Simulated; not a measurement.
**How much do the gradients of BaTiO3 depend on the method?**

Cell: an entry of the Crystallography Open Database (COD) whose atoms were relaxed with PBE, the cell held.

```cif
data_structure
_symmetry_space_group_name_H-M 'P 1'
_symmetry_Int_Tables_number 1
_cell_length_a 3.9841
_cell_length_b 4.0184
_cell_length_c 4.0184
_cell_angle_alpha 89.824
_cell_angle_beta 90.000
_cell_angle_gamma 90.000
_cell_volume 64.33
loop_
_atom_site_label
_atom_site_type_symbol
_atom_site_fract_x
_atom_site_fract_y
_atom_site_fract_z
_atom_site_occupancy
Ba1 Ba 0.00000 0.00671 0.00671 1
Ti2 Ti 0.50000 0.52029 0.52029 1
O3 O 0.00000 0.49180 0.49180 1
O4 O 0.50000 0.49323 0.98419 1
O5 O 0.50000 0.98419 0.49323 1
```

Atom numbers follow the list; atoms alike are taken as one site, whose name carries the number of the first.

First run. Computed with an electronic-structure code: DFT, PBE, plane waves and PAW, scalar-relativistic, 420 eV cutoff, Γ-centred 8×8×8 k-points, Fermi–Dirac smearing 0.02 eV.

```csv
site,atom,V_zz (10²¹ V/m²),η
Ba,1,0.55,0.50
Ti,2,0.87,0.35
O3,3,2.83,0.02
O4,4,1.96,0.01
```

Second run. The same atoms and settings, except that the functional is LDA.

(1) What does the second run give?

Results:

(1) 

```csv
site,atom,V_zz,η,change of V_zz
Ba,1,0.56,0.44,+0.01
Ti,2,0.87,0.46,0.00
O3,3,2.57,0.02,-0.26
O4,4,1.69,0.02,-0.27
```

The largest change of V_zz is on O4, from 1.96 to 1.69. In per cent, |V_zz| changes by +1 on Ba, -1 on Ti, -14 to -9 on O (all sites that start above 0.5).

Without spin–orbit coupling (the program notes it for Ba) the gradients can shift by some per cent, and by up to a factor of two, as the program warns.
For the second run: At this cell the LDA pressure is -7 GPa, so with LDA the cell would shrink if it were relaxed.

Run times: of two timed runs behind this (inputs of 5 atoms), the shorter took 19 s of wall time and the longer 78 s, on one thread of Intel Xeon Platinum 8488C (Sapphire Rapids). Launch command: `dft run input.yaml --threads 1 --pin off --max-ram 3072MiB --backend cpu --events-out ev --progress --plain --runs-dir out`. The hosts were shared with other jobs. The program was a development build.
